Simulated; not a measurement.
Runs of the program on W. Symmetry: Im-3m, No. 229, cubic system. The conventional cell has a = 3.165 Å, b = 3.165 Å, c = 3.165 Å, α = 90.00°, β = 90.00°, γ = 90.00°. Around W (site symmetry m-3m) lie 8 W at 2.74 Å.

| task | level | cell | pressure (GPa) |
| --- | --- | --- | --- |
| single point | PBEsol | strain_xy = 0 | -2.9 |
| band structure | LDA | as given | (a) |
| band structure | PBEsol | as given | -2.9 |
| band structure | r2SCAN | as given | 1.6 |

Alike in all rows: potentials or basis all-electron LAPW, scalar-relativistic; no spin polarisation; k mesh 12 × 12 × 12; cutoff (eV) 286; smearing fermi-dirac 0.05 eV; basis error allowed 0.001 eV/atom.

Task: Fill in the values left out.

Result: (a) -8.9.

Runs at the PBE level aren't shown here.

Time and hardware: 4 timed runs behind this took 7.8 to 17 s of wall time each, on one thread of AMD EPYC 7R43 (Zen 3) or Intel Xeon Platinum 8488C (Sapphire Rapids). The hosts were shared, so the times are rough. The program was a development build.
